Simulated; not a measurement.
TlF (P4/nmm) from a database structure (r2SCAN+rVV10 geometry), in the program:

```
Tl F
1.0
     6.12902    0.00000    0.00000
     0.00000    2.57595    2.57595
     0.00000   -2.57595    2.57595
Tl F
2 2
Direct
  0.23941 0.45901 0.95901
  0.76059 0.95901 0.45901
  0.63433 0.45899 0.95899
  0.36567 0.95899 0.45899
```

G0W0@r2SCAN with 305 empty bands, a screening cutoff of 140 eV and a 2×4×4 mesh (PAW, contour deformation) gives 4.646 eV over the mesh points, from an r2SCAN gap of 3.419 eV; it sums over 325 bands with 303 plane waves in the screening and a wave cutoff of 500 eV. No extrapolation in bands, cutoff or mesh was made for G0W0. The values are computed, spin-unpolarised, and not measurements.

Problem. Estimate the gap with starting point HSE06.

Solution. 4.904 eV (+0.258 eV), from a Kohn-Sham gap of 3.879 eV.

Problem. Another run gave a Kohn-Sham gap of 3.419 eV and a G0W0 gap of 4.535 eV, summing over 152 bands with 133 plane waves in the screening and a wave cutoff of 500 eV. What was changed?

Solution. Empty bands 132, screening cutoff 80 eV. The counts of bands and plane waves show it.

Spin-orbit coupling is left out; in compounds of Pb, Bi, Tl or Hg it can lower a gap by up to about 1 eV, split its edges or invert the bands.

With a shallow d shell on the cation, G0W0 converges slowly in bands and cutoff, so these values are in doubt.

Time and hardware: 3 timed runs behind this (inputs of 4 atoms) took 38 s to 5.2 min of wall time each, on 2 threads of Arm Neoverse V2. Launch command: `dft run input.yaml --threads 2 --pin off --max-ram 3686MiB --backend cpu --events-out ev --progress --plain --runs-dir out`. The hosts were shared, and the program was a development build.
